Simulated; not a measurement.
Clean, relaxed (100) surface of Ca, space group Fm-3m (No. 225) (top face towards +c; atoms held fixed, by place in the list: 1):

```
Ca
1.0
     3.85702    0.00000    0.00000
     0.00000    3.85702    0.00000
     0.00000    0.00000   22.45465
Ca
3
Direct
  0.50000 0.50000 0.37854
  0.00000 0.00000 0.49638
  0.50000 0.50000 0.61428
```

The calculation used an electronic-structure code, DFT PBEsol, scalar-relativistic, plane waves, PAW. Cutoff 420 eV; k points 8×8×1 on the computed 3-atom cell (Γ-centred); Gaussian smearing, width 0.10 eV; no spin polarisation. A dipole correction removes the field between periodic images along c.

With the adsorbate the run is spin-polarised, so any moments that the slab's own atoms take up count into E_ads.

The adsorption energy is E(slab + adsorbate) − E(slab) − E(free adsorbate, spin-polarised where open-shell). With the adsorbate the cell is lengthened along c to keep the vacuum.

(1) Ni (atom) is put on the top face (one adsorbate per 14.9 Å²) at each of these sites and relaxed. Order them from strongest to weakest binding.
A. bridge (Ca-Ca) at (0.00, 0.50)
B. hollow (Ca-Ca) at (0.00, 0.00)
C. top (Ca) at (0.50, 0.50)

Each end is the local minimum or symmetric point that its start leads to. The slab is only 5.5 Å thick, so the energies aren't converged with thickness.

For at least one of the starts the bottom face's work function also shifts by over 0.1 eV: the slab is too thin to screen the adsorbate, so the work functions aren't converged with thickness.

The ends differ in their magnetic moment (0.5, 0.0, 0.0 μB a cell), so part of the order can come from the spin state that each run reached.

Results:

(1) B (-4.89 eV), A (-3.02 eV), C (-2.21 eV).

Wall time of the runs, where recorded: PBEsol cell relaxation, 3.5 s on 4 threads of Arm Neoverse V1; PBEsol relaxation (4 runs, 3 to 4 atoms), 20 s to 8.1 min each on one thread (processor not recorded); PBEsol single point, 6.1 min on one thread (processor not recorded). This isn't a like-for-like benchmark. Some hosts were shared with other jobs. The program was a development build.
